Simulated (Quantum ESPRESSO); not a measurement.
**Moving the Hubbard U on Ti d in NaTiO2**

Symmetry: R-3m, No. 166, trigonal system. The conventional cell has a = 3.013 Å, b = 3.013 Å, c = 16.197 Å, α = 90.00°, β = 90.00°, γ = 120.00°. Around Ti (site symmetry -3m) lie 6 O at 2.07 Å. Na (site symmetry -3m) is surrounded by 6 O at 2.35 Å. Around O (site symmetry 3m) lie 3 Ti at 2.07 Å and 3 Na at 2.35 Å.

The cell comes from a database or a generator and needn't be the stable form of this composition.

Kept alike: task projected density of states; functional PBEsol; k mesh 8 × 8 × 8; occupations fermi-dirac, width 0.05 eV; no spin polarisation. Program: Quantum ESPRESSO, GBRV 1.5 PBEsol, cutoff 612 eV. The mesh is that of the run's cell of 4 atoms. No spin-orbit coupling.

| Hubbard U on Ti d, U (eV) | pressure (GPa) |
| --- | --- |
| 0 | -3.36 |
| 1 | -2.68 |
| 2 | -1.97 |
| 3 | -1.24 |
| 4 | ? |
| 5 | 0.32 |
| 6 | 1.38 |
| 8 | 4.10 |

Pressure is positive in compression; the values hold the error of the finite cutoff, so their zero can differ a little from the energy's minimum. U acts here on a shell without spin polarisation. For a metal such a mesh leaves the last digits unconverged. How U acts hangs on the program's projectors.

Question: Fit the rows shown and predict the run at 4 eV.

Answer: A least-squares cubic through the rows shown is pressure = 0.008294 U³ - 0.0444 U² + 0.7585 U - 3.373 (largest miss 0.033); at U = 4 it gives -0.52 GPa. The run gave: pressure -0.48 GPa.

Timing: 8 timed runs behind this (inputs of 4 atoms) took 2.2 to 2.9 min of wall time each (median 2.8 min), on 2 MPI ranks of Arm Neoverse V2. The hosts were shared with other jobs, which can slow a run. Quantum ESPRESSO was version 7.5.
